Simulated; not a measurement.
Crystal: BAsO4.

```
As O B
1.0
    -2.22900    2.22900    3.39800
     2.22900   -2.22900    3.39800
     2.22900    2.22900   -3.39800
As O B
1 4 1
Direct
  0.00000 0.00000 0.00000
  0.02000 0.60000 0.90000
  0.88000 0.98000 0.58000
  0.70000 0.12000 0.10000
  0.40000 0.30000 0.42000
  0.75000 0.25000 0.50000
```

Base run:

- Program: an electronic-structure code
- Functional: PBEsol
- Dispersion: D4
- Potentials or basis: built-in PAW
- Cutoff: 420 eV
- Density cutoff: 1680 eV
- k mesh: 8 × 8 × 8
- Occupations: gaussian, width 0.05 eV
- Spin: no spin polarisation

Its results: band gap on the k mesh 5.14 eV, indirect (least direct gap 5.58 eV); pressure 4.6 GPa; largest force 1.729 eV/Å.

The run is repeated on the same cell with these changes: functional from PBEsol to LDA; dispersion from D4 to none. What comes out?

Band gap on the k mesh 5.04 eV, indirect (least direct gap 5.49 eV); pressure 0.6 GPa; largest force 1.640 eV/Å.

Several settings changed at once, so the effect can't be laid on one alone.

Caveats: the PAW data sets come from PBE, with cores solved anew for the run's functional, which leaves a small shift of forces and pressure; forces of over 1 eV/Å show positions far from the minimum, so gaps and moduli don't describe the material at rest.

A k mesh can miss the band edges.

Not every run made on this cell is shown here.

Wall times with 6 atoms in the input: PBEsol+D4 single point, 10 s; LDA single point, 10 s. They ran on 2 threads of Intel Xeon Platinum 8175M (Skylake/Cascade Lake). Launch command: `dft run input.yaml --threads 2 --pin off --max-ram 5632MiB --backend cpu --events-out ev --progress --plain --runs-dir out`. This isn't a like-for-like benchmark. The hosts were shared, and the program was a development build.
